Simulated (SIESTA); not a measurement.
# CuNiO2 under changes of volume

One of the cells (10.037 Å³/atom); the others are scaled copies at fixed shape and fractional positions:

```
CELL_PARAMETERS angstrom
2.76457 -1.44185 0.00000
2.76457 1.44185 0.00000
-2.74293 0.00000 5.03593
ATOMIC_POSITIONS crystal
Cu 0.00000 0.00000 0.00000
Ni 0.00000 0.00000 0.50000
O 0.42908 0.42908 0.73130
O 0.57092 0.57092 0.26870
```

The cell comes from a database or a generator and needn't be the stable form of this composition.

* Program: SIESTA 5.4.2
* Functional: PBEsol
* Potentials or basis: PseudoDojo 0.4 standard (PBEsol files)
* Basis: DZP (energy shift 0.003 Ry; two zetas on semicore shells)
* Grid cutoff: 800 Ry
* Energy shift: 0.003 Ry
* k mesh: 11 × 11 × 6
* Occupations: fermi-dirac, width 0.05 eV
* Spin: collinear spin, ferromagnetic start
* Starting moments: [0.6, 1.0, 0.0, 0.0] μB

```csv
volume (Å³/atom),energy over the lowest point (meV/atom),pressure (GPa),largest force (eV/Å)
9.250,0.00,1.6,0.724
9.446,0.74,-2.7,0.689
9.643,6.54,-6.5,0.660
10.037,30.55,-12.8,0.604
10.234,?,?,?
10.430,68.44,-17.7,0.560
```

Problem. What does the run at 10.234 Å³/atom give?

Solution. Energy over the lowest point 47.99 meV/atom; pressure -15.4 GPa; largest force 0.581 eV/Å.

Worked out: A Birch-Murnaghan fit of order 3 (a polynomial in V^(-2/3)) to the other rows has its minimum at 9.32 Å³/atom with B0 = V·E''(V) = 204 GPa and B' = 4.5 at fixed shape and positions, which overstates the stiffness. It gives 48.02 meV/atom at 10.234 Å³/atom, against the run's 47.99, and -dE/dV = -15.5 GPa, against -15.4.

Energies are extrapolated to zero smearing.

Caveats: short orbitals over semicore shells can move pressures by several GPa; the basis of atomic orbitals isn't converged, which shifts pressures, moduli and gaps.

Cost: 6 timed runs behind this (PBEsol single point; inputs of 4 atoms) took 4 to 4.7 min of wall time each (median 4.4 min), on one thread of Arm Neoverse V1. Launch command of the longest: `siesta CuNiO2.fdf > CuNiO2.out 2>&1`. The hosts were shared with other jobs, which can slow a run.
